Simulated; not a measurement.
A run of the program:

The input input:

```
crystal:
  lattice:
    - [3.48734955, 0.0, 0.0]
    - [0.0, 3.48734955, 0.0]
    - [0.0, 0.0, 11.38042621]
  atoms:
    - { symbol: Ge, position: [0.5, 0.5, 0.0] }
    - { symbol: Ge, position: [0.0, 0.0, 0.5] }
    - { symbol: S, position: [0.5, 0.0, 0.12345634] }
    - { symbol: S, position: [0.5, 0.0, 0.62345634] }
    - { symbol: S, position: [0.0, 0.5, 0.37654366] }
    - { symbol: S, position: [0.0, 0.5, 0.87654366] }
hamiltonian:
  xc: pbe0
  pseudopotentials: { kind: paw }
kpoints:
  mp_grid: { grid: [6, 6, 2] }
  band_path:
    path:
      - [[0.0, 0.0, 0.0], [0.0, 0.5, 0.0], [0.5, 0.5, 0.0], [0.0, 0.0, 0.0], [0.0, 0.0, 0.5], [0.0, 0.5, 0.5], [0.5, 0.5, 0.5], [0.0, 0.0, 0.5]]
      - [[0.0, 0.5, 0.0], [0.0, 0.5, 0.5]]
      - [[0.5, 0.5, 0.0], [0.5, 0.5, 0.5]]
    npoints: 4
scf:
  occupations: { method: fermi_dirac, width: 0.05 }
  n_extra_bands: 15
output:
  forces: true
  stress: true
  eigenvalues: true
  fatbands: false
```

Hardware: 1 × NVIDIA H100 80GB HBM3 with 2 threads of AMD EPYC 7R13 Processor (Zen 3), on a shared host.

Problem. How long does it take, and how much memory?

Solution. It took 93 s on 1 × NVIDIA H100 80GB HBM3 with 2 threads of AMD EPYC 7R13 Processor (Zen 3), with other jobs on the host, peak memory 2.9 GiB. Counts: scf iterations 14, plane waves 2667, k points 20, bands 41.
